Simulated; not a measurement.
Run this with the program through its Python package and show what comes out.

The script reads `input.yaml`:
```yaml
crystal:
  lattice:
    - [4.786, 0.0, 0.0]
    - [0.0, 4.786, 0.0]
    - [0.0, 0.0, 4.786]
  atoms:
    - { symbol: V, position: [0.25, 0.0, 0.5], spin: 1.5 }
    - { symbol: V, position: [0.5, 0.75, 0.0], spin: -1.5 }
    - { symbol: V, position: [0.75, 0.0, 0.5], spin: 1.5 }
    - { symbol: V, position: [0.5, 0.25, 0.0], spin: -1.5 }
    - { symbol: V, position: [0.0, 0.5, 0.75], spin: 1.5 }
    - { symbol: V, position: [0.0, 0.5, 0.25], spin: -1.5 }
    - { symbol: Ir, position: [0.0, 0.0, 0.0] }
    - { symbol: Ir, position: [0.5, 0.5, 0.5] }
magnetization:
  spin_polarized: true
kpoints:
  mp_grid: { kspacing: 0.3 }
hamiltonian:
  xc: r2scan
scf:
  occupations: { method: gaussian, width: 0.15 }
basis:
  ecutwfc: 560
output:
  forces: true
  stress: true
  eigenvalues: true
md:
  timestep: 1.0
  n_steps: 500
  ensemble: nvt_langevin
  temperature: 300.0
```

Script `v3ir.py`:
```python
"""Turn an input file for V3Ir into a chain of calls."""

import dft as az

job = az.Calculation.from_yaml("input.yaml")
print(job.to_python())
```

```console
$ python v3ir.py
(
    az.Lattice.of(((4.786, 0.0, 0.0), (0.0, 4.786, 0.0), (0.0, 0.0, 4.786)))
    .atom("V", (0.25, 0.0, 0.5), moment=1.5)
    .atom("V", (0.5, 0.75, 0.0), moment=-1.5)
    .atom("V", (0.75, 0.0, 0.5), moment=1.5)
    .atom("V", (0.5, 0.25, 0.0), moment=-1.5)
    .atom("V", (0.0, 0.5, 0.75), moment=1.5)
    .atom("V", (0.0, 0.5, 0.25), moment=-1.5)
    .atom("Ir", (0.0, 0.0, 0.0))
    .atom("Ir", (0.5, 0.5, 0.5))
    .calculation()
    .basis(cutoff=560.0)
    .kpoints(spacing=0.3)
    .functional("r2scan")
    .spin("collinear")
    .occupations(method="gaussian", width=0.15)
    .md(timestep=1.0, steps=500, ensemble="nvt_langevin", temperature=300.0)
    .forces()
    .stress()
    .band_table(publish=True)
)
```

The input is only written out: it wasn't run, and its settings aren't tested.

Cost: the run behind this (8 atoms in its input) took 0.5 s on one thread of AMD EPYC 7R43 (Zen 3). The host was shared, so the time is rough. The program was a development build.
